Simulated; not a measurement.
SiO₂ (P6_222), ideal shear of a crystal plane

Computed with an electronic-structure code, DFT PBE, scalar-relativistic, plane waves, PAW. Settings: plane waves to 420 eV, k-mesh 5×4×3 (Γ-centred), Gaussian smearing 0.05 eV. No spin polarisation. Energies are free energies at this smearing, counted from the undisturbed cell; pressure is positive in compression.

The starting cell (relaxed at this level; this form isn't the usual structure):

```xyz
18
Lattice="2.5524 -4.4210 0.0000 0.0000 0.0000 -5.5847 7.6573 4.4210 0.0000" Properties=species:S:1:pos:R:3 pbc="T T T"
Si    7.5757    2.9002   -5.5847
Si    5.0232   -1.5208   -5.5847
Si    8.8519    0.6897   -3.7231
Si    3.7470    0.6897   -3.7231
Si    6.2994    0.6897   -1.8616
Si    1.1945    0.6897   -1.8616
O     6.6157    3.8196   -4.6539
O     4.0632   -0.6014   -4.6539
O     7.5757    0.3180   -2.7923
O     2.4708    0.3180   -2.7923
O     0.8783   -0.6014   -0.9308
O     5.9832   -0.6014   -0.9308
O     8.5357    1.9808   -4.6539
O     3.4308    1.9808   -4.6539
O     2.4708   -3.3596   -2.7923
O     5.0232    1.0614   -2.7923
O     6.6157    1.9808   -0.9308
O     4.0632   -2.4402   -0.9308
```

The cut lies on the cell's a–b face, a (1 0 0) plane (indices in the standard cell, whose axes needn't be the Cartesian ones shown) of area 28.51 Å², between layers 0.92 Å apart. Vector c is tilted by f times 1·a + 0·b (length 5.105 Å) with the atoms' Cartesian places fixed: one unrelaxed fault a cell. The traction is dγ/du, the slope of γ against the slip u in Å. Some rows repeat others by symmetry and weren't run.

| f | γ (mJ/m²) | traction (GPa) |
| --- | --- | --- |
| 0.0000 | 0 | 0.0 |
| 0.1000 | 588 | 22.2 |
| 0.2000 | 2125 | 35.8 |
| 0.3000 | 3925 | 31.6 |
| 0.4000 | 5150 | 15.9 |
| 0.5000 | 5562 | 0.0 |
| 0.6000 | 5150 | -15.9 |
| 0.7000 | 3925 | -31.6 |
| 0.8000 | 2125 | -35.8 |
| 0.9000 | 588 | -22.2 |

Read off the first barrier and the stress needed to climb it, and compare with Frenkel's sinusoid.

The first sampled maximum lies at f = 0.500, a slip of 2.55 Å, with γ ≈ 5562 mJ/m², which stands in for the unstable fault energy γ_us, and the steepest sampled slope before it is 35.8 GPa. A sinusoid γ = γ_us sin²(πu/λ) with its maximum there has λ = 5.10 Å and a largest slope πγ_us/λ = 34.2 GPa (1 mJ/m² per Å = 0.01 GPa).

Is there a metastable fault on this line?

Apart from points where γ returns to about zero, no local minimum shows among the samples, so at this sampling the line offers no fault for a dislocation to split on; a fault can still lie off the line.

The cut is rigid; relaxing the faces lowers these energies and usually the stresses.

Cost: 6 runs of about 5.3 core-minutes in all, on Arm Neoverse V2 (shared hosts).